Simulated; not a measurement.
# HgAs₂O₆, single run

Input:

```yaml
crystal:
  lattice:
    - [4.855423, 0.0, 0.0]
    - [-2.427712, 4.204923, 0.0]
    - [0.0, 0.0, 4.990669]
  atoms:
    - { symbol: Hg, position: [0.0, 0.0, 0.0] }
    - { symbol: As, position: [0.3333, 0.6667, 0.5] }
    - { symbol: As, position: [0.6667, 0.3333, 0.5] }
    - { symbol: O, position: [0.38, 0.0, 0.2955] }
    - { symbol: O, position: [0.0, 0.38, 0.2955] }
    - { symbol: O, position: [0.62, 0.62, 0.2955] }
    - { symbol: O, position: [0.0, 0.62, 0.7045] }
    - { symbol: O, position: [0.62, 0.0, 0.7045] }
    - { symbol: O, position: [0.38, 0.38, 0.7045] }
  symmetry: { tolerance: 0.0003 }
kpoints:
  mp_grid: { grid: [5, 5, 5], shift: [0, 0, 0] }
magnetization:
  spin_polarized: false
scf:
  occupations: { method: fermi_dirac }
hamiltonian:
  pseudopotentials: { kind: paw }
  xc: pbe
basis:
  ecutwfc: 420
output:
  forces: true
  stress: true
  eigenvalues: true
```

The command:

```bash
dft run input.yaml --threads 1 --pin off --max-ram 2560MiB --backend cpu --events-out ev --progress --plain --runs-dir out
```

Origin of the cell: a database entry, scaled a little.

The smearing width isn't typed, so it takes its default of 0.1 eV.

Output (shortened):

```
Warning: the atoms were moved onto the symmetric positions of the space group found under crystal.symmetry.tolerance 3.0e-4 (fractional; no operation is sought that the atoms, as they stand i […]
Pseudopotentials: kind: paw
Pseudopotential: Hg, paw, valence charge 20, recommended cutoff 420 eV (normal), Hg.paw
Pseudopotential: As, paw, valence charge 15, recommended cutoff 420 eV (normal), As.paw
Pseudopotential: O, paw, valence charge 6, recommended cutoff 420 eV (normal), O.paw
Functional definition: PBE
  exchange = pbe_x(kappa = kappa, mu = beta*pi^2/3)
  correlation = pbe_c(beta = beta)
Crystal: 9 atoms, lattice volume = 101.893 Å³
Basis set: ecut = 420 eV, 1979 PW (Γ), exchange–correlation on 72×72×72 points (8 copies of the dense FFT grid, shifted against one another)
Bands: 52, of which v1, the nominal top of the filled ones, is band 43 counted from 1 (42 counted from 0)
Symmetry: 12 space group operations
[… 8 lines left out …]
Initial density: superposition of atomic densities (neutral atoms: chi_scale 0, normalization atom), corrected by the library's trained network
Functional: x = pbe(κ = 0.804, μ = 0.219515), c = pbe(β = 0.066725)
SCF iter   1: F=—  HF=-26924.150765 eV  Δρ=1.95e-3  dr2=1.49e-3  defer=12
SCF iter   2: F=—  HF=-26924.153400 eV  Δρ=9.88e-4  dr2=3.21e-4  defer=23
SCF iter   3: F=—  HF=-26924.154122 eV  Δρ=3.66e-4  dr2=7.21e-5  defer=9
SCF iter   4: F=—  HF=-26924.154256 eV  Δρ=6.16e-5  dr2=5.15e-6  defer=9
SCF iter   5: F=—  HF=-26924.154260 eV  Δρ=3.23e-5  dr2=1.27e-6  defer=9
SCF iter   6: F=—  HF=-26924.154261 eV  Δρ=9.61e-6  dr2=1.34e-7  defer=9
SCF iter   7: F=-26924.154261 eV  HF=-26924.154261 eV  Δρ=3.77e-6  dr2=1.71e-8
SCF 1 converged in 7 iterations: F = -26924.154261 eV  dr2 = 1.71e-8
SCF converged after 7 iterations
Free energy (F): -26924.154261 eV
Harris-Foulkes:  -26924.154261 eV  (|F-HF|=1.65e-8)
Internal energy: -26924.153847 eV  (E = F + TS)
E sigma→0 (E₀):  -26924.154054 eV
Entropy (-TS):   -0.000414 eV (-0.046 meV/atom)
Fermi energy:    10.022865 eV
--- Per-component energies (eV) ---
  E_band       = -910.503865
  E_kinetic    = 1870.601158
  E_local      = -8525.847481  (includes V_loc(G=0)·N_el)
  E_nonlocal   = -959.321651
  E_hartree    = 3952.852980
  E_xc         = -817.946783
  E_vxc        = -982.409554  (∫ρ·V_xc dr)
  E_paw        = -14581.840342  (= ΣΔE_a)
  E_vpaw       = -219.244706  (= ΣTr[D̂ρ^β])
  E_aug_tail   = 0.015817  (compensation charges beyond the density's cutoff)
  E_ewald      = -7862.667544
  E_smearing   = -0.000414  (= −TS)
  Σ components = -26924.154261   (vs F -26924.154261, Δ=0.00e0)
--- Forces (eV/Å), atoms counted from 1 ---
  atom   1  Hg    -0.000000    -0.000000     0.000000
  atom   2  As     0.000000    -0.000000    -0.000000
  atom   3  As     0.000000     0.000000     0.000000
  atom   4  O     -0.275313    -0.000000    -0.560898
  atom   5  O      0.137657    -0.238428    -0.560898
  atom   6  O      0.137657     0.238428    -0.560898
  atom   7  O     -0.137657     0.238428     0.560898
  atom   8  O      0.275313     0.000000     0.560898
  atom   9  O     -0.137657    -0.238428     0.560898
  max |Σ_I F_I| component: 1.11e-16 eV/Å
--- Stress (GPa, compression-positive) ---
       10.963398       0.000000       0.000000
        0.000000      10.963398      -0.000000
        0.000000      -0.000000      10.508221
  P = ⅓ Tr σ = 10.8117 GPa (108.117 kbar)
```

Caveats: no spin-orbit coupling, though heavy elements are present.

The run took 3.3 s on 1 thread of Intel(R) Xeon(R) 6975P-C (Granite Rapids) (shared host), peak memory 0.52 GiB, from the program's own first density.
